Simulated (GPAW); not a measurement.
TaS2, 6 atoms in the cell. It takes space group P6_3/mmc (No. 194, hexagonal). The conventional cell has a = 3.339 Å, b = 3.339 Å, c = 12.551 Å, α = 90.00°, β = 90.00°, γ = 120.00°. Around Ta (site symmetry -6m2) lie 6 S at 2.47 Å. Around S (site symmetry 3m) lie 3 Ta at 2.47 Å. The cell is a database's computed one.

```yaml
Program: GPAW 26.7.0
Task: relaxation of cell and atoms
Functional: BP86
Potentials_or_basis: PAW data sets generated in the run's folder for this functional
Cutoff: 600 eV
Basis: pw
k_mesh: 6 × 6 × 2
Occupations: fermi-dirac, width 0.05 eV
Spin: no spin polarisation
Target_pressure: 20 GPa
Maxiter: 150
Optimizer: LBFGS
Fmax: 0.05 eV/Å
Max_steps: 100
Target_pressure: 20 GPa
Convergence: density=1e-06 energy=1e-06 eigenstates=1e-10
```

Potentials or basis: PAW data sets generated in the run's folder for this functional, pw.

The run is started by

```sh
$ gpaw-setup -f GGA_X_B88+GGA_C_P86 S Ta
$ OMP_NUM_THREADS=1 python run.py
```

Hardware: 1 thread of AMD EPYC 9R45 96-Core Processor (Zen 5), on a shared host.

How long does it take, and how much memory?

Run time: 3.4 min on 1 thread of AMD EPYC 9R45 96-Core Processor (Zen 5) (shared host), peak memory 0.29 GiB. Counts: scf iterations 153, plane waves 4095, bands 45, k points 14, ion steps 12.
